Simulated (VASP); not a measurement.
# TiH2 (I4/mmm) in VASP: notebook

One crystal, TiH2, is run at these levels: PBE; tasks: single point.

All numbers are computed with VASP 6.6.1; they aren't measurements. Logs are shortened: lines on timing, memory, paths and dates and some standing lists are left out, and cuts for length are marked.

## (1) Starting point

Symmetry: I4/mmm, No. 139, tetragonal system. Conventional cell: a = 3.193 Å, b = 3.193 Å, c = 4.267 Å, α = 90.00°, β = 90.00°, γ = 90.00°. Around Ti (site symmetry 4/mmm) lie 8 H at 1.92 Å. Around H (site symmetry -4m2) lie 4 Ti at 1.92 Å and 2 H at 2.13 Å.

## (2) Single point, PBE

The input, INCAR:

```
SYSTEM = TiH2
  PREC = Accurate
  ENCUT = 400
  EDIFF = 1E-6
  ISMEAR = -1
  SIGMA = 0.4
  LREAL = .False.
  LASPH = .True.
  NELM = 100
  ALGO = Normal
  ISIF = 2
  LWAVE = .False.
  LCHARG = .False.
  GGA = PE
  NBANDS = 14
  ADDGRID = .False.
```

The input, KPOINTS:

```
Automatic mesh
0
Gamma
  8 8 8
  0 0 0
```

The input, POSCAR:

```
TiH2
1.0
   -1.5965000000      1.5965000000      2.1335000000
    1.5965000000     -1.5965000000      2.1335000000
    1.5965000000      1.5965000000     -2.1335000000
Ti H
1 2
Direct
    0.0000000000      0.0000000000      0.0000000000
    0.2500000000      0.7500000000      0.5000000000
    0.7500000000      0.2500000000      0.5000000000
```

Potentials or basis: VASP PAW PBE potentials, release 64 (Ti_sv, H).

The run is started by

```bash
$ cat potpaw_PBE.64/Ti_sv/POTCAR potpaw_PBE.64/H/POTCAR > POTCAR
$ mpirun -np 1 vasp_std > vasp.out
```

OUTCAR:

```text
SYSTEM = TiH2
   PREC = Accurate
   ENCUT = 400
   EDIFF = 1E-6
   ISMEAR = -1
   LREAL = .False.
   LASPH = .True.
   NELM = 100
   ISIF = 2
   GGA = PE

 Found     59 irreducible k-points:

 Following reciprocal coordinates:
            Coordinates               Weight
  0.000000  0.000000  0.000000      1.000000
  0.125000  0.000000  0.000000      8.000000
  0.250000  0.000000  0.000000      8.000000
  0.375000  0.000000  0.000000      8.000000
  0.500000  0.000000  0.000000      4.000000
  0.125000  0.125000  0.000000      8.000000
   k-points           NKPTS =     59   k-points in BZ     NKDIM =     59   number of bands    NBANDS=     14
   number of dos      NEDOS =    301   number of ions     NIONS =      3
   total plane-waves  NPLWV =   8000
   dimension x,y,z NGX =    20 NGY =   20 NGZ =   20
   dimension x,y,z NGXF=    40 NGYF=   40 NGZF=   40
   ions per type =               1   2
   NGX,Y,Z   is equivalent  to a cutoff of  10.70, 10.70, 10.70 a.u.
   NGXF,Y,Z  is equivalent  to a cutoff of  21.41, 21.41, 21.41 a.u.
 SYSTEM =  TiH2
   PREC   = accura    normal or accurate (medium, high low for compatibility)
   ISTART =      0    job   : 0-new  1-cont  2-samecut
   ICHARG =      2    charge: 1-file 2-atom 10-const
   ISPIN  =      1    spin polarized calculation?
   LNONCOLLINEAR =      F non collinear calculations
   LSORBIT =      F    spin-orbit coupling
   LASPH  =      T    aspherical Exc in radial PAW
   ENCUT  =  400.0 eV  29.40 Ry    5.42 a.u.   5.07  5.07  5.07*2*pi/ulx,y,z
   NELM   =    100;   NELMIN=  2; NELMDL= -5     # of ELM steps
   EDIFF  = 0.1E-05   stopping-criterion for ELM
   LREAL  =      F    real-space projection
   EDIFFG = 0.1E-04   stopping-criterion for IOM
   NSW    =      0    number of steps for IOM
   IBRION =     -1    ionic relax: 0-MD 1-quasi-New 2-CG
   NFREE  =      0    steps in history (QN), initial steepest desc. (CG)
   ISIF   =      2    stress and relaxation
   ISYM   =      2    0-nonsym 1-usesym 2-fastsym
   POTIM  = 0.5000    time-step for ionic-motion
   TEBEG  =    0.0;   TEEND  =   0.0 temperature during run
   PSTRESS=    0.0 pullay stress
   NELECT =      14.0000    total number of electrons
   NUPDOWN=      -1.0000    fix difference up-down
   EMIN   =  10.00;   EMAX   =-10.00  energy-range for DOS
   EFERMI =   0.00;   METHOD = LEGACY
   ISMEAR =    -1;   SIGMA  =   0.40  broadening in eV -4-tet -1-fermi 0-gaus
   EFERMI_NEDOS =   21; number of points for ismear=-14 and -15
   IALGO  =     38    algorithm
   IMIX   =      4    mixing-type and parameters
     AMIX     =   0.40;   BMIX     =  1.00
     AMIX_MAG =   1.60;   BMIX_MAG =  1.00
  volume/ion in A,a.u.               =       7.25        48.93
  Fermi-wavevector in a.u.,A,eV,Ry     =   1.413472  2.671076 27.183139  1.997904
  Thomas-Fermi vector in A             =   2.535114
   LORBIT       =      0    0 simple, 1 ext, 2 COOP (PROOUT), +10 PAW based schemes
   GGA     = PE    functional components
   LHFCALC =     F    Hartree Fock is set to
   AEXX    =    0.0000 exact exchange contribution
   IVDW    =     0    specifies the selected vdW correction
   LEPSILON=     F    determine dielectric tensor
   LRPA    =     F    only Hartree local field effects (RPA)
 non-spin polarized calculation
  energy-cutoff  :      400.00
  volume of cell :       21.75
 maximum number of plane-waves:       409
   NGX = 11   NGY = 11   NGZ = 11

 number of electron      14.0000014 magnetization

 Free energy of the ion-electron system (eV)
  ---------------------------------------------------
  ext. energy  EPLUGINS =         0.00000000
  ---------------------------------------------------
  free energy    TOTEN  =       -16.39979501 eV

  energy without entropy =      -15.75335865  energy(sigma->0) =      -16.07657683

 E-fermi :   7.6802     XC(G=0): -11.5208

 val. band max:        7.6790153261   @ k =  -0.1250  -0.3750   0.1250
 cond. band min:       7.6809245600   @ k =  -0.1250  -0.1250   0.1250
 fundamental gap:      0.0019092339
 Fermi energy:         7.6801947590

 k-point     1 :       0.0000    0.0000    0.0000
  band No.  band energies     occupation
      1     -49.4099      2.00000
      2     -25.5041      2.00000
      3     -25.5041      2.00000
      4     -25.4954      2.00000
      5      -2.7563      2.00000
      6       7.4532      1.27638
      7       7.4532      1.27638
      8       7.7418      0.92310
      9       8.2546      0.38433
     10       9.0806      0.05857
     11       9.4739      0.02232
     12      21.8734      0.00000
     13      23.2959      0.00000
     14      23.2959      0.00000

 k-point     2 :       0.1250    0.0000    0.0000
  band No.  band energies     occupation
      1     -49.4013      2.00000
      2     -25.5602      2.00000
      3     -25.5133      2.00000
      4     -25.5035      2.00000
      5      -2.3791      2.00000
      6       5.6972      1.98604
      7       7.5876      1.11527
      8       7.7872      0.86704
      9       9.0284      0.06646
     10       9.3710      0.02877
     11      10.3549      0.00249
     12      19.6170      0.00000
     13      23.0258      0.00000
     14      23.3934      0.00000

 k-point     3 :       0.2500    0.0000    0.0000
  band No.  band energies     occupation
      1     -49.3814      2.00000
      2     -25.7004      2.00000
      3     -25.5356      2.00000
      4     -25.5163      2.00000
      5      -1.3716      2.00000
      6       4.0293      1.99978
      7       7.6938      0.98298
      8       8.0099      0.60974
      9       9.2133      0.04238
     10       9.3443      0.03073
     11      12.3557      0.00002
     12      17.0455      0.00000
     13      20.9051      0.00000
     14      23.0836      0.00000

 k-point     4 :       0.3750    0.0000    0.0000
  band No.  band energies     occupation
      1     -49.3615      2.00000
      2     -25.8377      2.00000
      3     -25.5578      2.00000
      4     -25.5289      2.00000
      5      -0.1466      2.00000
      6       2.9576      1.99999
      7       7.5336      1.18126
      8       7.9471      0.67827
      9       9.7321      0.01177
     10       9.8270      0.00929
     11      12.9012      0.00000
     12      15.1314      0.00000
     13      20.4775      0.00000
     14      21.6980      0.00000

 k-point     5 :       0.5000    0.0000    0.0000
  band No.  band energies     occupation
      1     -49.3528      2.00000
      2     -25.8936      2.00000
      3     -25.5669      2.00000
      4     -25.5341      2.00000
      5       0.4780      2.00000
      6       2.5669      1.99999
      7       7.4344      1.29793
      8       7.8671      0.77056
      9       9.9890      0.00621
     10      10.1795      0.00386
     11      12.5627      0.00001
     12      14.5613      0.00000
     13      20.8164      0.00000
     14      20.9725      0.00000

 k-point     6 :       0.1250    0.1250    0.0000
  band No.  band energies     occupation
      1     -49.3887      2.00000
      2     -25.6341      2.00000
      3     -25.5439      2.00000
      4     -25.5087      2.00000
      5      -1.7660      2.00000
      6       4.5150      1.99927
      7       7.6942      0.98248
      8       7.9825      0.63918
      9       8.9268      0.08485
     10       9.4156      0.02577
     11      11.8223      0.00006
     12      18.2527      0.00000
     13      21.4057      0.00000
     14      21.5087      0.00000

 [... further k-points ...]

------------------------ aborting loop because EDIFF is reached ----------------------------------------

  FORCE on cell =-STRESS in cart. coord.  units (eV):
  Direction    XX          YY          ZZ          XY          YZ          ZX
  --------------------------------------------------------------------------------------
  -------------------------------------------------------------------------------------
  Total       -0.0700551     -0.0700551      0.5459194      0.0000000      0.0000000     -0.0000000
  in kB       -5.1601242     -5.1601242     40.2113439      0.0000000      0.0000000     -0.0000000
  external PRESSURE =       9.9636985 kB  Pullay stress =       0.0000000 kB

 VOLUME and BASIS-vectors are now :
 -----------------------------------------------------------------------------
  energy-cutoff  :      400.00
  volume of cell :       21.75
      direct lattice vectors                 reciprocal lattice vectors
    -1.596500000  1.596500000  2.133500000     0.000000000  0.313185092  0.234356691
     1.596500000 -1.596500000  2.133500000     0.313185092  0.000000000  0.234356691
     1.596500000  1.596500000 -2.133500000     0.313185092  0.313185092  0.000000000

 POSITION                                       TOTAL-FORCE (eV/Angst)
 -----------------------------------------------------------------------------------
      0.00000      0.00000      0.00000        -0.000000      0.000000      0.000000
      1.59650     -0.00000      1.06675        -0.000000      0.000000      0.000000
     -0.00000      1.59650      1.06675         0.000000     -0.000000     -0.000000
 -----------------------------------------------------------------------------------
    total drift:                               -0.000000     -0.000000     -0.000000

  FREE ENERGIE OF THE ION-ELECTRON SYSTEM (eV)
  ---------------------------------------------------
  free  energy   TOTEN  =       -16.3997950127 eV

  energy  without entropy=      -15.7533586511  energy(sigma->0) =      -16.07657683
```

Wall time 12 s (1 thread of AMD EPYC 7R13 (Zen 3), shared host); peak memory 0.1 GiB.

These settings aren't checked as converged: the numbers below hold their error.

Results:

- Free energy: -16.3998 eV
- Pressure: 1.0 GPa
- Band gap on the k mesh: none (metal or under the smearing width)

## (3) Single point, PBE

INCAR: that of step 2 with these lines changed.

```diff
@@ -5,3 +5,3 @@
   ISMEAR = -1
-  SIGMA = 0.4
+  SIGMA = 0.2
   LREAL = .False.
```

KPOINTS is that of step 2.

POSCAR is that of step 2.

Potentials or basis: VASP PAW PBE potentials, release 64 (Ti_sv, H).

The run is started by

```bash
$ cat potpaw_PBE.64/Ti_sv/POTCAR potpaw_PBE.64/H/POTCAR > POTCAR
$ mpirun -np 1 vasp_std > vasp.out
```

It took 9.4 s on 1 thread of AMD EPYC 7R13 (Zen 3), shared host; peak memory 0.1 GiB.

The run converged, but some of its settings lie outside the range that counts as converged, so its numbers aren't taken as properties of the crystal.

What came out:

| Quantity | Value |
| --- | --- |
| Free energy | -16.1523 eV |
| Pressure | -1.3 GPa |
| Band gap on the k mesh | none (metal or under the smearing width) |

## (4) Single point, PBE

INCAR: that of step 3 with these lines changed.

```diff
@@ -5,3 +5,3 @@
   ISMEAR = -1
-  SIGMA = 0.2
+  SIGMA = 0.1
   LREAL = .False.
```

KPOINTS is that of step 3.

POSCAR is that of step 3.

The run is started by

```bash
$ cat potpaw_PBE.64/Ti_sv/POTCAR potpaw_PBE.64/H/POTCAR > POTCAR
$ mpirun -np 1 vasp_std > vasp.out
```

It took 9.2 s on 1 thread of AMD EPYC 7R13 (Zen 3), shared host; peak memory 0.1 GiB.

The run converged, but some of its settings lie outside the range that counts as converged, so its numbers aren't taken as properties of the crystal.

Results:

* Free energy: -16.0864 eV
* Pressure: -1.9 GPa
* Band gap on the k mesh: none (metal or under the smearing width)

## (5) Single point, PBE

INCAR: that of step 4 with these lines changed.

```diff
@@ -5,3 +5,3 @@
   ISMEAR = -1
-  SIGMA = 0.1
+  SIGMA = 0.05
   LREAL = .False.
```

KPOINTS is that of step 4.

POSCAR is that of step 4.

The run is started by

```bash
$ cat potpaw_PBE.64/Ti_sv/POTCAR potpaw_PBE.64/H/POTCAR > POTCAR
$ mpirun -np 1 vasp_std > vasp.out
```

Run time: 9.6 s. Hardware: 1 thread of AMD EPYC 7R13 (Zen 3), shared host; peak memory 0.1 GiB.

These settings aren't checked as converged: the numbers below hold their error.

What came out:

- Free energy: -16.0686 eV
- Pressure: -2.1 GPa
- Band gap on the k mesh: none (metal or under the smearing width)
